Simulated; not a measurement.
Crystal: Mg2Ge.

```
Ge Mg
1.0
     0.00000    3.18900    3.18900
     3.18900    0.00000    3.18900
     3.18900    3.18900    0.00000
Ge Mg
1 2
Direct
  0.00000 0.00000 0.00000
  0.75000 0.75000 0.75000
  0.25000 0.25000 0.25000
```

Base run:

| Item | Value |
| --- | --- |
| Program | unnamed code |
| Functional | PBE |
| Potentials or basis | built-in PAW |
| Cutoff | 420 eV (not typed: the program's choice for these potentials) |
| k mesh | 5 × 5 × 5 |
| Occupations | fermi-dirac, width 0.05 eV |
| Spin | spin-orbit coupling, no magnetisation |

Its results: band gap on the k mesh 0.33 eV, indirect (least direct gap 0.99 eV); pressure 0.9 GPa.

**Question.** The run is repeated on the same cell with these changes: functional from PBE to LDA. What comes out?

**Answer.** Band gap on the k mesh 0.32 eV, indirect (least direct gap 0.84 eV); pressure -2.4 GPa.

LDA binds more tightly than PBE, so the same cell stands under less pressure.

Caveats: the k mesh misses the band edges, so the gap on the mesh is wider than the one along the path; the PAW data sets come from PBE, with cores solved anew for the run's functional, which leaves a small shift of forces and pressure (some runs).

Wall-clock times with 3 atoms in the input: LDA band structure with spin-orbit coupling, 42 s; PBE band structure with spin-orbit coupling, 42 s. They ran on one thread of Intel Xeon at 2.3 GHz. The times give a sense of scale, and aren't a controlled comparison. The hosts were shared, so the times are rough. The program was a development build.
